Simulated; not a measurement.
SrZrO3 from a database structure, 10 atoms and 80 valence electrons in a cell of about 139 Å³, was run 10 times, each time on 4 threads of Intel(R) Xeon(R) 6975P-C (Granite Rapids) (shared host).

| run | k mesh | irreducible k | cutoff (eV) | plane waves | bands | SCF iterations | wall time | peak host memory (GiB) |
| --- | --- | --- | --- | --- | --- | --- | --- | --- |
| relaxation, PBE | 6×6×6 | 30 | 420 | 2751 | 50 | 41 | 11 s | 0.66 |
| relaxation, r2SCAN | 6×6×6 | 30 | 500 | 3559 | 50 | 31 | 17 s | 1.1 |
| bands, PBE | 6×6×6 | 30 | 420 | 2717 | 46 | 7 | 5.5 s | 0.64 |
| single point, r2SCAN | 6×6×6 | 30 | 500 | 3559 | 46 | 8 | 5.1 s | 1 |
| single point, HSE06 | 4×4×4 | 13 | 420 | 2717 | 46 | 15 | 74 s | 2.5 |
| single point, PBE+SOC | 6×6×6 | 30 | 420 | 2717 | 92 | 10 | 16 s | 1.4 |
| field response, r2SCAN | 6×6×6 | 68 | 500 | 3559 | 50 | 10 | 110 s | 3.6 |
| relaxation, PBEsol | 6×6×6 | 30 | 420 | 2693 | 50 | 41 | 12 s | 0.68 |
| Γ phonons, PBEsol | 6×6×6 | 112 | 420 | 2693 | 50 | 10 | 2.6 min | 3.2 |
| single point, PBE0 | 4×4×4 | 13 | 420 | 2717 | 46 | 14 | 74 s | 2.5 |

The slowest run (Γ phonons, PBEsol) took about 30 times as long as the quickest (single point, r2SCAN).

Only the levels marked +SOC include spin-orbit coupling.
